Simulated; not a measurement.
Crystal: Al2O3.

```
CELL_PARAMETERS angstrom
2.39880 1.38495 4.46271
-2.39880 1.38495 4.46271
0.00000 -2.76990 4.46271
ATOMIC_POSITIONS crystal
Al 0.69320 0.69320 0.69320
Al 0.30680 0.30680 0.30680
Al 0.50000 0.50000 0.50000
Al 0.00000 0.00000 0.00000
O 0.10797 0.39604 0.72036
O 0.27964 0.89203 0.60396
O 0.60396 0.27964 0.89203
O 0.39604 0.72036 0.10797
O 0.72036 0.10797 0.39604
O 0.89203 0.60396 0.27964
```

Measurements of this composition are mostly on another form, of space group No. 167.

Base run:

* Program: an electronic-structure code
* Functional: PBE
* Potentials or basis: built-in PAW
* Cutoff: 420 eV (not typed: the program's choice for these potentials)
* k mesh: 7 × 7 × 7
* Occupations: gaussian, width 0.015 eV
* Spin: no spin polarisation

Its results: band gap on the k mesh 6.07 eV, indirect (least direct gap 6.09 eV); pressure 8.0 GPa; largest force 0.249 eV/Å.

Problem. The run is repeated on the same cell with these changes: functional from PBE to RPBE; occupations from gaussian, width 0.015 eV to fermi-dirac, width 0.05 eV. What comes out?

Solution. Band gap on the k mesh 6.20 eV, indirect (least direct gap 6.21 eV); pressure 13.0 GPa; largest force 0.363 eV/Å.

Caveats: odd divisions of the mesh miss points on the zone boundary, where band edges often lie, so the gap on the mesh can be too wide (some runs); the PAW data sets come from PBE, with cores solved anew for the run's functional, which leaves a small shift of forces and pressure (some runs).

Wall time of the runs with 10 atoms in the input: PBE single point, 2.6 s; RPBE band structure, 5.6 s. They ran on 4 threads of Arm Neoverse V2. Launch command: `dft run input.yaml --threads 4 --pin off --max-ram 11264MiB --backend cpu --events-out ev --progress --plain --runs-dir out`. This isn't a like-for-like benchmark. The hosts were shared with other jobs. The program was a development build.
